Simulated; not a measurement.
A plane-wave DFT run (scalar-relativistic PAW potentials unless the input names others): input and command.

```yaml
crystal:
  lattice:
    - [-2.025, 2.025, 3.965]
    - [2.025, -2.025, 3.965]
    - [2.025, 2.025, -3.965]
  atoms:
    - { symbol: Sn, position: [0.0, 0.0, 0.0] }
    - { symbol: F, position: [0.237, 0.237, 0.0] }
    - { symbol: F, position: [0.763, 0.763, 0.0] }
    - { symbol: F, position: [0.5, 0.0, 0.5] }
    - { symbol: F, position: [0.0, 0.5, 0.5] }
basis:
  ecutwfc: 420
kpoints:
  mp_grid: { grid: [8, 8, 8] }
hamiltonian:
  xc: pbe
  dispersion: d3bj
scf:
  occupations: { method: gaussian, width: 0.02 }
output:
  forces: true
  eigenvalues: true
  stress: true
accuracy: medium
```

```bash
dft run input.yaml --threads 1 --pin off --max-ram 2560MiB --backend cpu --events-out ev --progress --plain --runs-dir out
```

Abridged log:
```
Basis set: ecut = 420 eV, 1273 PW (Γ), exchange–correlation on 72×72×72 points (8 copies of the dense FFT grid, shifted against one another)
Bands: 26, of which v1, the nominal top of the filled ones, is band 21 counted from 1 (20 counted from 0)
Symmetry: 16 space group operations
k-points: 59 of 512
SCF iter   1: F=—  HF=-9258.756917 eV  |F-HF|=—  |Δ(HF+E_count)|=         —  Δρ=2.20e-3  dr2=2.90e-3  ethr=1.77e-3  ⟨swp⟩=6.3  Hψ=7382  notcnv=0
SCF iter   2: F=—  HF=-9258.758356 eV  |F-HF|=—  |Δ(HF+E_count)|=   1.44e-3  Δρ=2.24e-3  dr2=1.53e-3  ethr=6.90e-6  ⟨swp⟩=2.6  Hψ=3508  notcnv=0  defer=59
SCF iter   3: F=—  HF=-9258.758134 eV  |F-HF|=—  |Δ(HF+E_count)|=   2.22e-4  Δρ=6.94e-4  dr2=1.41e-4  ethr=3.64e-6  ⟨swp⟩=2.0  Hψ=2351  notcnv=0
automatic band count: iteration 3 solves 25 bands in place of 26: the levels show a gap, and the empty bands left out lie too high to hold charge; the band table lists the bands solved (type scf.n_extra_bands for more)
SCF iter   4: F=—  HF=-9258.758236 eV  |F-HF|=—  |Δ(HF+E_count)|=   1.01e-4  Δρ=1.43e-4  dr2=4.87e-6  ethr=3.37e-7  ⟨swp⟩=2.4  Hψ=2380  notcnv=0
SCF iter   5: F=—  HF=-9258.758341 eV  |F-HF|=—  |Δ(HF+E_count)|=   1.05e-4  Δρ=4.65e-5  dr2=4.72e-7  ethr=1.16e-8  ⟨swp⟩=2.0  Hψ=2609  notcnv=0
SCF iter   6: F=—  HF=-9258.758342 eV  |F-HF|=—  |Δ(HF+E_count)|=   4.00e-7  Δρ=1.95e-5  dr2=1.17e-7  ethr=2.38e-10  ⟨swp⟩=6.4  Hψ=6565  notcnv=0
SCF iter   7: F=-9258.758342 eV  HF=-9258.758342 eV  |F-HF|=6.46e-10  |Δ(HF+E_count)|=   6.58e-8  Δρ=3.03e-6  dr2=3.13e-9  ethr=2.38e-10  ⟨swp⟩=5.5  Hψ=5591  notcnv=0
SCF 1 converged in 7 iterations: F = -9258.758342 eV  dr2 = 3.13e-9
SCF converged after 7 iterations
Free energy (F): -9258.758342 eV
Harris-Foulkes:  -9258.758342 eV  (|F-HF|=6.46e-10)
Internal energy: -9258.758342 eV  (E = F + TS)
E sigma→0 (E₀):  -9258.758342 eV
Fermi energy:    4.485895 eV
  E_disp       = -0.546447  (pairwise vdW)
--- Forces (eV/Å), atoms counted from 1 ---
  atom   1  Sn     0.00000000     0.00000000     0.00000000
  atom   2  F      0.00000000     0.00000000     0.65540962
  atom   3  F      0.00000000     0.00000000    -0.65540962
  atom   4  F      0.00000000     0.00000000     0.00000000
  atom   5  F      0.00000000     0.00000000     0.00000000
--- Stress (GPa, compression-positive) ---
        6.914479       0.000000       0.000000
        0.000000       6.914479       0.000000
        0.000000       0.000000       7.153393
  P = ⅓ Tr σ = 6.9941 GPa (69.941 kbar)
```

Apart from outputs and empty bands, the input differs from a reference run on usual settings in accuracy: not typed → "medium". The reference, at the same geometry (not necessarily relaxed), gave pressure 6.99 GPa, largest force 0.655 eV/Å, gap on the mesh 3.56 eV. This run converged in 7 SCF iterations (reference: 7) with an energy at zero smearing within 0.01 meV/atom of the reference's, pressure 6.99 GPa, largest force 0.655 eV/Å, gap on the mesh 3.56 eV.

Time: 5.9 s on 1 thread of Arm Neoverse V2, on a shared host, peak memory 0.37 GiB.